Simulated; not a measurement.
## Epitaxial strain in AgB$_{2}$: moduli and critical thickness

Computed with DFT PBEsol, scalar-relativistic, plane waves, PAW. Settings: 420 eV cutoff, 18×18×14 k-mesh, Gaussian smearing of 0.10 eV, no spin polarisation.

Reference structure (relaxed):

```xyz
3
Lattice="3.0060 0.0000 0.0000 -1.5030 2.6033 0.0000 0.0000 0.0000 3.9485" Properties=species:S:1:pos:R:3 pbc="T T T"
Ag    0.0000    0.0000    0.0000
B     0.0000    1.7355    1.9742
B     1.5030    0.8678    1.9742
```

The a-b plane is strained alike in both directions, as on a substrate, while c and the atoms relax within the symmetry that the strain leaves. Stress is positive in compression; energies are free energies at the smearing used, per atom. In a metal the modulus and the response of c depend on the k mesh and the smearing, and in simple metals such as Al they can be off by tens of per cent.

| strain (%) | c (Å) | σ in plane (GPa) | ΔE (meV/atom) |
| --- | --- | --- | --- |
| -3.0 | 4.0388 | 14.72 | 27.39 |
| -2.0 | 4.0076 | 9.44 | 12.01 |
| -1.0 | 3.9762 | 4.62 | 3.07 |
| +0.0 | 3.9485 | 0.15 | 0.00 |
| +1.0 | 3.9143 | -3.85 | 2.34 |
| +2.0 | 3.8859 | -7.66 | 9.80 |
| +3.0 | 3.8583 | -11.18 | 22.00 |

Question: Get the biaxial modulus twice, from the stresses and from the energies of the innermost pair.

Answer: From stress: M = −Δσ/Δε = (4.62 − (-3.85)) / 0.020 = 424 GPa. Two in-plane directions each store σε/2, so the energy density is Mε²: M = (mean ΔE)/(V ε²) = 2.71 meV / (10.299 Å³ × 0.010²) × 0.16022 GPa Å³/meV = 421 GPa. The two agree.

Question: How well does Mε², with M from the stresses, predict the outermost points?

Answer: 24.5 meV predicted against 27.4 computed at -3.0 %; 24.5 meV predicted against 22.0 computed at +3.0 %. Compression costs more than stretching, the usual sign of bonds that stiffen as they shorten.

Question: How does c respond, and up to what thickness can a film with 1 % or 2 % misfit stay coherent on a thick substrate?

Answer: c answers with ε_c = −0.78 ε. In an isotropic solid that ratio is 2ν/(1 − ν), so ν = r/(2 + r) = 0.28. A film of thickness h stores Mε²h per area, 42.4 mJ/m² per nm at 1 %. The Matthews–Blakeslee balance for pure edge misfit dislocations, h = b/(8πf(1 + ν)) × (ln(h/b) + 1), with b taken as the in-plane vector a = 3.01 Å, solved by iteration, gives 3.1 nm at f = 1 % and 1.1 nm at 2 %. This is an isotropic estimate in which the moduli cancel; the real Burgers vector, glide system, anisotropy and slow kinetics can shift it by a factor of a few, mostly upward.

Wall time of the runs with 3 atoms in the input, where recorded: PBEsol single point, 7.9 s on one thread of Arm Neoverse V1; PBEsol cell relaxation (6 runs), 26 to 42 s each on one thread of Arm Neoverse V2. Launch command: `dft run input.yaml --threads 1 --pin off --max-ram 2560MiB --backend cpu --events-out ev --progress --plain --runs-dir out`. Each time covers all that its run computed. The hosts were shared, and the program was a development build.
